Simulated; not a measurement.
# RbFe2As2: magnetic order and moments

One table from this session's results is given with a row withheld; the runs are named, their logs left out.

Computed with an electronic-structure code (DFT PBE, scalar-relativistic, plane waves, PAW, unless a step's input says otherwise).

### The system as given

The structure is tetragonal, space group I4/mmm (No. 139). The conventional cell has a = 3.638 Å, b = 3.638 Å, c = 15.423 Å, α = 90.00°, β = 90.00°, γ = 90.00°. Rb (site symmetry 4/mmm) has 8 As at 3.46 Å and 4 Rb at 3.64 Å as nearest neighbours. Fe (site symmetry -4m2) is surrounded by 4 As at 2.38 Å and 4 Fe at 2.57 Å. As (site symmetry 4mm) has 4 Fe at 2.38 Å as nearest neighbours.

Coordinates:

```cif
data_structure
_symmetry_space_group_name_H-M 'I4/mmm'
_symmetry_Int_Tables_number 139
_cell_length_a 3.6381
_cell_length_b 3.6381
_cell_length_c 15.4226
_cell_angle_alpha 90.000
_cell_angle_beta 90.000
_cell_angle_gamma 90.000
_cell_volume 204.13
loop_
_atom_site_label
_atom_site_type_symbol
_atom_site_symmetry_multiplicity
_atom_site_Wyckoff_symbol
_atom_site_fract_x
_atom_site_fract_y
_atom_site_fract_z
_atom_site_occupancy
Rb1 Rb 2 a 0.00000 0.00000 0.00000 1
Fe1 Fe 4 d 0.00000 0.50000 0.25000 1
As1 As 4 e 0.00000 0.00000 0.34953 1
```

Source of the structure: the Materials Project (structure only). It is taken as it stands there.

The first run:

Contents of input.yaml:

```yaml
crystal:
  lattice:
    - [-1.81905672, 1.81905672, 7.71132188]
    - [1.81905672, -1.81905672, 7.71132188]
    - [1.81905672, 1.81905672, -7.71132188]
  atoms:
    - { symbol: Rb, position: [0.0, 0.0, 0.0] }
    - { symbol: Fe, position: [0.75, 0.25, 0.5], spin: 4.0 }
    - { symbol: Fe, position: [0.25, 0.75, 0.5], spin: 4.0 }
    - { symbol: As, position: [0.34952521, 0.34952521, 0.0] }
    - { symbol: As, position: [0.65047479, 0.65047479, 0.0] }
basis:
  ecutwfc: 420
kpoints:
  mp_grid: { grid: [8, 8, 8] }
hamiltonian:
  xc: pbe
scf:
  occupations: { method: gaussian, width: 0.1 }
output:
  forces: true
  stress: true
  eigenvalues: true
  populations: true
magnetization:
  spin_polarized: true
```

The run is started by

```console
$ dft run input.yaml --threads 1 --pin off --max-ram 2560MiB --backend cpu --events-out ev --progress --plain --runs-dir out
```

Steps of the session up to this table: A first look at the start; Base run on a denser mesh; Start: no spin polarisation; Start: ferromagnetic; Start: large parallel starting moments; Start: antiferromagnetic in the cell, signs +-; Magnetic start: small parallel starting moments.

One of the session's tables, all rows but one given; the rest of the session is left out.

It belongs to the step «Which state is lowest». 

| start | energy above the lowest (meV/atom) |
| --- | --- |
| ferromagnetic | 0.00 |
| large parallel starting moments | 0.00 |
| small parallel starting moments | 0.00 |
| antiferromagnetic in the cell, signs +- | ? |
| no spin | 43.6 |

Q: Estimate the row for antiferromagnetic in the cell, signs +- from the others.

The run gave: energy above the lowest (meV/atom): 28.7. In the column «energy above the lowest (meV/atom)» it lies between small parallel starting moments (0.00) and no spin (43.6).

To keep in mind: Only these starts were tried, so a lower state is not ruled out.

Run times: 7 of the runs behind this (PBE single point; inputs of 5 atoms) took 48 s to 6.7 min of wall time each (median 4.8 min), on one thread of Arm Neoverse V1. The hosts were shared with other jobs. The program was a development build.
